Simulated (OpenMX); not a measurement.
# Sb (Im-3m) in OpenMX: reference runs

Aim: a first look at Sb with PBE, on the cell as given and on a disturbed one.

Program: OpenMX 3.8.5. These are calculated values, not measurements. Logs are shortened: lines on timing, memory, paths and dates and some standing lists are left out, and cuts for length are marked.

## Step 1: The crystal as given

The structure is cubic, space group Im-3m (No. 229). The conventional cell has a = 3.743 Å, b = 3.743 Å, c = 3.743 Å, α = 90.00°, β = 90.00°, γ = 90.00°. Sb (site symmetry m-3m) is surrounded by 8 Sb at 3.24 Å.

This isn't the form of Sb at room conditions, which is rhombohedral.

## Step 2: Single point, PBE

Input file Sb.dat:

```
System.CurrrentDirectory             ./
System.Name                          Sb
DATA.PATH                            ./DFT_DATA13
level.of.stdout                      1
level.of.fileout                     0
Species.Number                       1
<Definition.of.Atomic.Species
  Sb  Sb7.0-s3p2d2           Sb_PBE13
Definition.of.Atomic.Species>

Atoms.Number                         1
Atoms.SpeciesAndCoordinates.Unit     FRAC
<Atoms.SpeciesAndCoordinates
    1  Sb    0.0000000000    0.0000000000    0.0000000000   7.500  7.500
Atoms.SpeciesAndCoordinates>

Atoms.UnitVectors.Unit               Ang
<Atoms.UnitVectors
    -1.8713408863    1.8713408863    1.8713408863
     1.8713408863   -1.8713408863    1.8713408863
     1.8713408863    1.8713408863   -1.8713408863
Atoms.UnitVectors>

scf.XcType                           GGA-PBE
scf.SpinPolarization                 off
scf.ElectronicTemperature            580.226
scf.energycutoff                     500.0
scf.maxIter                          100
scf.EigenvalueSolver                 band
scf.Kgrid                            11 11 11
scf.Mixing.Type                      rmm-diisk
scf.Init.Mixing.Weight               0.05
scf.Min.Mixing.Weight                0.001
scf.Max.Mixing.Weight                0.3
scf.Mixing.History                   25
scf.Mixing.StartPulay                8
scf.criterion                        1.0e-8
scf.stress.tensor                    on
MD.Type                              nomd
```

Potentials or basis: OpenMX 2013 PBE set, Sb7.0-s3p2d2, grid cutoff 500 Ry.

On the command line:

```
$ openmx Sb.dat -nt 1 > Sb.std
```

Sb.out:

```text
Required cutoff energy (Ryd) for 3D-grids = 500.0000
      Used cutoff energy (Ryd) for 3D-grids = 511.4124, 511.4124, 511.4124
  Num. of grids of a-, b-, and c-axes = 36, 36, 36

  Num.Grid1.    36
  Num.Grid2.    36
  Num.Grid3.    36

  Cell_Volume =    176.894861676105 (Bohr^3)
  GridVol     =      0.003791470801 (Bohr^3)
  Cell vectors (bohr) of the grid cell (gtv)
    gtv_a = -0.098231152954,  0.098231152954,  0.098231152954
    gtv_b =  0.098231152954, -0.098231152954,  0.098231152954
    gtv_c =  0.098231152954,  0.098231152954, -0.098231152954
    |gtv_a| =  0.170141347802
    |gtv_b| =  0.170141347802
    |gtv_c| =  0.170141347802

***********************************************************

***********************************************************
                  SCF history at MD= 1
***********************************************************

   SCF=   1  NormRD=  1.000000000000  Uele= -13.619164972668
   SCF=   2  NormRD=  0.179337489665  Uele= -13.633134077584
   SCF=   3  NormRD=  0.168637970977  Uele= -13.645648821558
   SCF=   4  NormRD=  0.110829640813  Uele= -13.713532347110
   SCF=   5  NormRD=  0.073873727515  Uele= -13.755564534863
   SCF=   6  NormRD=  0.049883294146  Uele= -13.781662919937
   SCF=   7  NormRD=  0.034067173783  Uele= -13.797915511289
   SCF=   8  NormRD=  0.023485886728  Uele= -13.808068862992
   SCF=   9  NormRD=  0.001494820224  Uele= -13.826077168178
   SCF=  10  NormRD=  0.000025590105  Uele= -13.825475356284
   SCF=  11  NormRD=  0.000001714128  Uele= -13.825480525614
   SCF=  12  NormRD=  0.000000385483  Uele= -13.825479503877
   SCF=  13  NormRD=  0.000000016183  Uele= -13.825479305384
   SCF=  14  NormRD=  0.000000002362  Uele= -13.825479293289
   SCF=  15  NormRD=  0.000000000155  Uele= -13.825479294886

***********************************************************
        Total energy (Hartree) at MD = 1
***********************************************************

  Uele.        -13.825479294886

  Ukin.         57.245651933351
  UH0.        -750.468186383144
  UH1.           0.000892358596
  Una.         -43.514277313555
  Unl.         -13.663533481018
  Uxc0.         -8.635828237728
  Uxc1.         -8.635828237728
  Ucore.       681.018557491183
  Uhub.          0.000000000000
  Ucs.           0.000000000000
  Uzs.           0.000000000000
  Uzo.           0.000000000000
  Uef.           0.000000000000
  UvdW           0.000000000000
  Utot.        -86.652551870042

  Note:
[... 19 lines left out ...]
  (see also PRB 72, 045121(2005) for the energy contributions)

  Chemical potential (Hartree)      -0.137506694612

***********************************************************
           Eigenvalues (Hartree) of SCF KS-eq.
***********************************************************

   Chemical Potential (Hatree) =  -0.13750669461215
   Number of States            =  14.99999999999998
   Eigenvalues
              Up-spin           Down-spin

   kloop=0
   k1=  -0.45454 k2=  -0.45455 k3=  -0.45454

    1   -1.21548856679875  -1.21548856679875
    2   -1.21548855569110  -1.21548855569110
    3   -1.21206473067127  -1.21206473067127
    4   -1.21100035912942  -1.21100035912942
    5   -1.21100032009878  -1.21100032009878
    6   -0.36942237921677  -0.36942237921677
    7   -0.23409847683935  -0.23409847683935
    8   -0.23409749252259  -0.23409749252259
    9   -0.17020973673967  -0.17020973673967
   10    0.00394291776034   0.00394291776034
   11    0.00394383773222   0.00394383773222
   12    0.53222214705934   0.53222214705934
   13    0.74338750887610   0.74338750887610
   14    0.74339382968626   0.74339382968626
   15    0.87174281909337   0.87174281909337
   [... 4 higher levels ...]

   kloop=1
   k1=  -0.45454 k2=  -0.45455 k3=  -0.36363

    1   -1.21507529496513  -1.21507529496513
    2   -1.21485464137704  -1.21485464137704
    3   -1.21309801699066  -1.21309801699066
    4   -1.21140778703215  -1.21140778703215
    5   -1.21087299566320  -1.21087299566320
    6   -0.40024542046882  -0.40024542046882
    7   -0.27376404773421  -0.27376404773421
    8   -0.22403173118638  -0.22403173118638
    9   -0.11623182910065  -0.11623182910065
   10    0.04777450529316   0.04777450529316
   11    0.08042180621528   0.08042180621528
   12    0.37483015900273   0.37483015900273
   13    0.55694586347861   0.55694586347861
   14    0.81834721520331   0.81834721520331
   15    0.88203099923446   0.88203099923446
   [... 4 higher levels ...]

   [... 663 further k-points ...]

   kloop=665
   k1=   0.00000 k2=  -0.00000 k3=   0.00000

    1   -1.21570936201135  -1.21570936201135
    2   -1.21526557999711  -1.21526557999711
    3   -1.21526554645820  -1.21526554645820
    4   -1.21275498155604  -1.21275498155604
    5   -1.21275497335166  -1.21275497335166
    6   -0.62287433570021  -0.62287433570021
    7    0.06668156033357   0.06668156033357
    8    0.06695053747688   0.06695053747688
    9    0.06695057606925   0.06695057606925
   10    0.29887178069960   0.29887178069960
   11    0.29938948946613   0.29938948946613
   12    0.29938953656743   0.29938953656743
   13    0.34188059122264   0.34188059122264
   14    0.41026910355299   0.41026910355299
   15    0.41026913224246   0.41026913224246
   [... 4 higher levels ...]

***********************************************************
                   Mulliken populations
***********************************************************

  Total spin moment (muB)   0.000000000

                    Up spin      Down spin     Sum           Diff
      1   Sb      7.500000000  7.500000000  15.000000000   0.000000000

 Sum of MulP: up   =     7.50000 down          =     7.50000
              total=    15.00000 ideal(neutral)=    15.00000

  Decomposed Mulliken populations

    1   Sb          Up spin      Down spin     Sum           Diff
            multiple
  s           0    0.910582654  0.910582654   1.821165307   0.000000000
   sum over m      0.910582654  0.910582654   1.821165307   0.000000000
  s           1    0.051487922  0.051487922   0.102975844   0.000000000
   sum over m      0.051487922  0.051487922   0.102975844   0.000000000
  s           2   -0.000659622 -0.000659622  -0.001319245   0.000000000
   sum over m     -0.000659622 -0.000659622  -0.001319245   0.000000000
   sum over m+mul  0.961410953  0.961410953   1.922821907   0.000000000
  px          0    0.412972737  0.412972737   0.825945474   0.000000000
  py          0    0.412972539  0.412972539   0.825945077   0.000000000
  pz          0    0.412972708  0.412972708   0.825945416   0.000000000
   sum over m      1.238917984  1.238917984   2.477835967   0.000000000
  px          1   -0.008872731 -0.008872731  -0.017745461   0.000000000
  py          1   -0.008872740 -0.008872740  -0.017745480   0.000000000
  pz          1   -0.008872737 -0.008872737  -0.017745474   0.000000000
   sum over m     -0.026618208 -0.026618208  -0.053236415   0.000000000
   sum over m+mul  1.212299776  1.212299776   2.424599552   0.000000000
  d3z^2-r^2   0    1.000102324  1.000102324   2.000204649   0.000000000
  dx^2-y^2    0    1.000102319  1.000102319   2.000204638   0.000000000
  dxy         0    0.999615143  0.999615143   1.999230286   0.000000000
  dxz         0    0.999615143  0.999615143   1.999230286   0.000000000
  dyz         0    0.999615143  0.999615143   1.999230286   0.000000000
   sum over m      4.999050072  4.999050072   9.998100144   0.000000000
  d3z^2-r^2   1    0.048175570  0.048175570   0.096351140   0.000000000
  dx^2-y^2    1    0.048175573  0.048175573   0.096351146   0.000000000
  dxy         1    0.076962694  0.076962694   0.153925389   0.000000000
  dxz         1    0.076962640  0.076962640   0.153925280   0.000000000
  dyz         1    0.076962721  0.076962721   0.153925442   0.000000000
   sum over m      0.327239198  0.327239198   0.654478397   0.000000000
   sum over m+mul  5.326289271  5.326289271  10.652578541   0.000000000

***********************************************************
       xyz-coordinates (Ang) and forces (Hartree/Bohr)
***********************************************************

<coordinates.forces
  1
    1    Sb     0.00000   0.00000   0.00000  -0.000000000000  0.000000000000  0.000000000000
coordinates.forces>

***********************************************************
       Fractional coordinates of the final structure
***********************************************************

     1     Sb     0.00000000000000   0.00000000000000   0.00000000000000
```

Wall time 35 s (1 thread of Arm Neoverse V1, shared host); peak memory 0.5 GiB.

What came out:

- Free energy: -2357.9399 eV
- Pressure: 3.9 GPa
- Band gap on the k mesh: none (metal or under the smearing width)

Levels at points of the mesh, in eV from the Fermi level:
```
           k point  band 6  band 7  band 8  band 9  band 10  band 11
(0.00, 0.00, 0.00)  -13.21    5.56    5.56    5.56    11.87    11.89
```

Caveat: the basis of atomic orbitals isn't converged, which shifts pressures, moduli and gaps. Spin-orbit coupling is left out, which matters for the levels of Sb.

## Step 3: Single point, PBE (cell strained at random at fixed volume)

Changes to Sb.dat since step 2:

```diff
@@ -13,3 +13,3 @@
 <Atoms.SpeciesAndCoordinates
-    1  Sb    0.0000000000    0.0000000000    0.0000000000   7.500  7.500
+    1  Sb    0.0066800000    0.0021220000    0.0177370000   7.500  7.500
 Atoms.SpeciesAndCoordinates>
@@ -18,5 +18,5 @@
 <Atoms.UnitVectors
-    -1.8713408863    1.8713408863    1.8713408863
-     1.8713408863   -1.8713408863    1.8713408863
-     1.8713408863    1.8713408863   -1.8713408863
+    -1.9116750000    1.8985960000    1.9109740000
+     1.8664480000   -1.9242180000    1.8913690000
+     1.8258330000    1.8383760000   -1.9365960000
 Atoms.UnitVectors>
```

Potentials or basis: OpenMX 2013 PBE set, Sb7.0-s3p2d2, grid cutoff 500 Ry.

On the command line:

```
$ openmx Sb.dat -nt 1 > Sb.std
```

Sb.out:

```text
Required cutoff energy (Ryd) for 3D-grids = 500.0000
      Used cutoff energy (Ryd) for 3D-grids = 512.1226, 495.0508, 514.5489
  Num. of grids of a-, b-, and c-axes = 36, 35, 35

  Num.Grid1.    36
  Num.Grid2.    35
  Num.Grid3.    35

  Cell_Volume =    176.894916431075 (Bohr^3)
  GridVol     =      0.004011222595 (Bohr^3)
  Cell vectors (bohr) of the grid cell (gtv)
    gtv_a = -0.100348386923,  0.099661838973,  0.100311589758
    gtv_b =  0.100773579769, -0.103892707494,  0.102119118666
    gtv_c =  0.098580687740,  0.099257911542, -0.104561022588
    |gtv_a| =  0.173391741283
    |gtv_b| =  0.177136454314
    |gtv_c| =  0.174651917950

***********************************************************

***********************************************************
                  SCF history at MD= 1
***********************************************************

   SCF=   1  NormRD=  1.000000000000  Uele= -13.620289609119
   SCF=   2  NormRD=  0.172510458608  Uele= -13.634040238340
   SCF=   3  NormRD=  0.162262293918  Uele= -13.646259206226
   SCF=   4  NormRD=  0.106727850817  Uele= -13.712730593991
   SCF=   5  NormRD=  0.071180826990  Uele= -13.753972473955
   SCF=   6  NormRD=  0.048084170797  Uele= -13.779632919403
   SCF=   7  NormRD=  0.032848454927  Uele= -13.795645983060
   SCF=   8  NormRD=  0.022652052139  Uele= -13.805670603433
   SCF=   9  NormRD=  0.001450240835  Uele= -13.823529759616
   SCF=  10  NormRD=  0.000028372840  Uele= -13.822956149461
   SCF=  11  NormRD=  0.000001567670  Uele= -13.822961292967
   SCF=  12  NormRD=  0.000000138045  Uele= -13.822960179081
   SCF=  13  NormRD=  0.000000007877  Uele= -13.822960164110
   SCF=  14  NormRD=  0.000000000304  Uele= -13.822960168511

***********************************************************
        Total energy (Hartree) at MD = 1
***********************************************************

  Uele.        -13.822960168511

  Ukin.         57.245852613119
  UH0.        -766.416959822857
  UH1.           0.000856256816
  Una.         -43.518284216296
  Unl.         -13.659883878120
  Uxc0.         -8.636339054732
  Uxc1.         -8.636339054732
  Ucore.       696.968905246968
[... 82 lines left out ...]

   kloop=665
   k1=   0.00000 k2=  -0.00000 k3=   0.00000

    1   -1.21649371949321  -1.21649371949321
    2   -1.21470618057943  -1.21470618057943
    3   -1.21437632075059  -1.21437632075059
    4   -1.21252433907502  -1.21252433907502
    5   -1.21243923146414  -1.21243923146414
    6   -0.62305180902886  -0.62305180902886
    7    0.05331924853200   0.05331924853200
    8    0.06024177821965   0.06024177821965
    9    0.08560220146459   0.08560220146459
   10    0.27605667364203   0.27605667364203
   11    0.29748887711889   0.29748887711889
   12    0.30065293614473   0.30065293614473
   13    0.35123430761978   0.35123430761978
   14    0.40623538202402   0.40623538202402
   15    0.44490771676632   0.44490771676632
   [... 4 higher levels ...]

***********************************************************
                   Mulliken populations
***********************************************************

  Total spin moment (muB)   0.000000000

                    Up spin      Down spin     Sum           Diff
      1   Sb      7.500000000  7.500000000  15.000000000   0.000000000

 Sum of MulP: up   =     7.50000 down          =     7.50000
              total=    15.00000 ideal(neutral)=    15.00000

  Decomposed Mulliken populations

    1   Sb          Up spin      Down spin     Sum           Diff
            multiple
  s           0    0.911067164  0.911067164   1.822134329   0.000000000
   sum over m      0.911067164  0.911067164   1.822134329   0.000000000
  s           1    0.052247702  0.052247702   0.104495404   0.000000000
   sum over m      0.052247702  0.052247702   0.104495404   0.000000000
  s           2   -0.000616493 -0.000616493  -0.001232985   0.000000000
   sum over m     -0.000616493 -0.000616493  -0.001232985   0.000000000
   sum over m+mul  0.962698373  0.962698373   1.925396747   0.000000000
  px          0    0.413183994  0.413183994   0.826367989   0.000000000
  py          0    0.412625604  0.412625604   0.825251208   0.000000000
  pz          0    0.413382378  0.413382378   0.826764756   0.000000000
   sum over m      1.239191977  1.239191977   2.478383953   0.000000000
  px          1   -0.008985885 -0.008985885  -0.017971770   0.000000000
  py          1   -0.009208450 -0.009208450  -0.018416900   0.000000000
  pz          1   -0.009157443 -0.009157443  -0.018314887   0.000000000
   sum over m     -0.027351778 -0.027351778  -0.054703557   0.000000000
   sum over m+mul  1.211840198  1.211840198   2.423680396   0.000000000
  d3z^2-r^2   0    1.000098827  1.000098827   2.000197654   0.000000000
  dx^2-y^2    0    1.000111944  1.000111944   2.000223889   0.000000000
  dxy         0    0.999647317  0.999647317   1.999294635   0.000000000
  dxz         0    0.999617979  0.999617979   1.999235958   0.000000000
  dyz         0    0.999598752  0.999598752   1.999197503   0.000000000
   sum over m      4.999074820  4.999074820   9.998149639   0.000000000
  d3z^2-r^2   1    0.046047221  0.046047221   0.092094442   0.000000000
  dx^2-y^2    1    0.050019878  0.050019878   0.100039757   0.000000000
  dxy         1    0.076247914  0.076247914   0.152495829   0.000000000
  dxz         1    0.076920402  0.076920402   0.153840804   0.000000000
  dyz         1    0.077151193  0.077151193   0.154302387   0.000000000
   sum over m      0.326386609  0.326386609   0.652773218   0.000000000
   sum over m+mul  5.325461428  5.325461428  10.650922857   0.000000000

***********************************************************
       xyz-coordinates (Ang) and forces (Hartree/Bohr)
***********************************************************

<coordinates.forces
  1
    1    Sb     0.02358   0.04121  -0.01757   0.000095081066 -0.000041944819  0.000056102570
coordinates.forces>

***********************************************************
       Fractional coordinates of the final structure
***********************************************************

     1     Sb     0.00668000000000   0.00212200000000   0.01773700000000
```

Sb.std:

```text
*******************************************************
 Welcome to OpenMX   Ver. 3.8.5
 Copyright (C), 2002-2014, T. Ozaki
 OpenMX comes with ABSOLUTELY NO WARRANTY.
 This is free software, and you are welcome to
 redistribute it under the constitution of the GNU-GPL.
*******************************************************
[... 203 lines left out ...]
  Uzs   =       0.000000000000
  Uzo   =       0.000000000000
  Uef   =       0.000000000000
  UvdW  =       0.000000000000
  Utot  =     -86.652191909833

*******************************************************
             MD or geometry opt. at MD = 1
*******************************************************

outputting data on grids to files...

The calculation was normally finished.
```

Wall time 33 s (1 thread of Arm Neoverse V1, shared host); peak memory 0.49 GiB.

Results:

- Free energy: -2357.9316 eV
- Pressure: 4.5 GPa
- Band gap on the k mesh: none (metal or under the smearing width)

Caveat: the basis of atomic orbitals isn't converged, which shifts pressures, moduli and gaps. Spin-orbit coupling is left out, which matters for the levels of Sb.
